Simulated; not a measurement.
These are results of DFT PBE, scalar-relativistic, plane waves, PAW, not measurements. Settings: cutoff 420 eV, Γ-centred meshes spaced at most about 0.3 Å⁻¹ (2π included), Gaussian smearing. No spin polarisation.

Temperature and zero-point effects are left out.

Question: Order these relaxed structures of Li2S by energy, lowest first, with the energy over the lowest of them.
A.

```cif
data_structure
_symmetry_space_group_name_H-M 'P6_122'
_symmetry_Int_Tables_number 178
_cell_length_a 11.4304
_cell_length_b 11.4304
_cell_length_c 7.1137
_cell_angle_alpha 90.000
_cell_angle_beta 90.000
_cell_angle_gamma 120.000
_cell_volume 804.92
loop_
_atom_site_label
_atom_site_type_symbol
_atom_site_symmetry_multiplicity
_atom_site_Wyckoff_symbol
_atom_site_fract_x
_atom_site_fract_y
_atom_site_fract_z
_atom_site_occupancy
Li1 Li 6 b 0.81557 0.63114 0.25000 1
Li2 Li 6 b 0.51309 0.48691 0.91667 1
S1 S 6 a 0.61942 0.61942 0.16667 1
```

B.

```cif
data_structure
_symmetry_space_group_name_H-M 'P6_3/mmc'
_symmetry_Int_Tables_number 194
_cell_length_a 3.9246
_cell_length_b 3.9246
_cell_length_c 7.0850
_cell_angle_alpha 90.000
_cell_angle_beta 90.000
_cell_angle_gamma 120.000
_cell_volume 94.51
loop_
_atom_site_label
_atom_site_type_symbol
_atom_site_symmetry_multiplicity
_atom_site_Wyckoff_symbol
_atom_site_fract_x
_atom_site_fract_y
_atom_site_fract_z
_atom_site_occupancy
Li1 Li 4 f 0.66667 0.33333 0.09200 1
S1 S 2 c 0.33333 0.66667 0.25000 1
```

Answer: B (0 meV/atom), A (158 meV/atom). Forms: B P6_3/mmc; A P6_122. Counting S atoms around Li (those within 1.25 times the shortest such distance or 1.15 times the sum of covalent radii): B has Li 4; A has Li 2. Origin: A, invented; B, reached from a Materials Project cell. The lowest form computed isn't among them: it has the anti-fluorite type, space group Fm-3m (No. 225), 15.5 Å³/atom, is reached from a cell as deposited in COD and lies 175 meV/atom below the best shown.

Cells relaxed within their symmetry can be saddle points. Some candidate types were left out of the draw beforehand, so a known form may be missing.
